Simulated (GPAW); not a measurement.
The system is MgB2.

```
Mg B
1.0
     3.08500    0.00000    0.00000
    -1.54250    2.67169    0.00000
     0.00000    0.00000    3.52300
Mg B
1 2
Cartesian
  0.0000 0.0000 0.0000
  1.5425 0.8906 1.7615
  0.0000 1.7811 1.7615
```

| Item | Value |
| --- | --- |
| Program | GPAW 26.7.0 |
| Task | relaxation of cell and atoms |
| Functional | PBE |
| Dispersion | D4 |
| Potentials or basis | GPAW PAW data sets (gpaw-data 1.2.1) |
| Cutoff | 800 eV |
| Basis | pw |
| k mesh | 10 × 10 × 8 |
| Occupations | fermi-dirac, width 0.05 eV |
| Spin | no spin polarisation |

At the start: pressure -5.1 GPa; volume 9.68 Å³/atom.

How do energy, volume and symmetry change on relaxing?

Over 5 steps the energy falls by 5.7 meV/atom and the volume is 9.35 Å³/atom (-3.4 %); space group P6/mmm (No. 191, to 0.05 Å).

Step by step:
```csv
step,energy change (eV),largest force (eV/Å),pressure (GPa),volume (Å³)
1,0.0000,0.0000,-5.12,29.04
2,-0.0037,0.0000,-4.50,28.91
3,-0.0155,0.0000,0.26,28.00
4,-0.0157,0.0000,0.13,28.01
5,-0.0172,0.0000,-0.33,28.04
```

Final structure:
```
Mg B
1.0
     3.06058    0.00000    0.00000
    -1.53029    2.65054    0.00000
     0.00000    0.00000    3.45610
Mg B
1 2
Direct
  0.00000 0.00000 0.00000
  0.66667 0.33333 0.50000
  0.33333 0.66667 0.50000
```

Caveat: the real-space grid changes only in steps as the cell moves; pairwise dispersion overbinds metals, which lowers pressure and volume.

Timing: the PBE+D4 cell relaxation behind this (3 atoms in its input) took 4 min of wall time on one thread of Intel Xeon at 2.7 GHz. The host was shared, so the time is rough.
